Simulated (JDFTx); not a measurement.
CdSe: equation of state with PBEsol

The system is CdSe.

```xyz
2
Lattice="0.0000 2.8740 2.8740 2.8740 0.0000 2.8740 2.8740 2.8740 0.0000" Properties=species:S:1:pos:R:3 pbc="T T T"
Cd    0.0000    0.0000    0.0000
Se    2.8740    2.8740    2.8740
```

Measurements of this composition are mostly on another form, of space group No. 186.

* Program: JDFTx 1.7.0 (patched build)
* Task: equation of state
* Functional: PBEsol
* Potentials or basis: PseudoDojo-SR-PBEsol-0.4.1-standard with smoothed tails
* Cutoff: 1388 eV
* Density cutoff: 11102 eV
* k mesh: 8 × 8 × 8
* Occupations: fermi-dirac, width 0.05 eV
* Spin: no spin polarisation
* Local potential set to -Z/r beyond: 6 bohr
* Bands: 25
* Density cutoff over wavefunction cutoff: 8
* Max SCF steps: 100
* SCF threshold on the energy: 1e-09 Ha
* Solver of the electrons: scf

| Item | Value |
| --- | --- |
| Equilibrium volume | 22.30 Å³/atom (rough: see the caveat) |
| Bulk modulus | 70 GPa (rough) |

Energy against volume, from the lowest point:
```
volume (Å³/atom)  energy (meV/atom)
          22.314               0.00
          22.788               2.25
          23.263               8.43
          23.738              18.08
          24.213              30.79
          24.687              46.23
          25.162              64.07
```

Caveat: the minimum lies near or beyond the end of the volumes run.
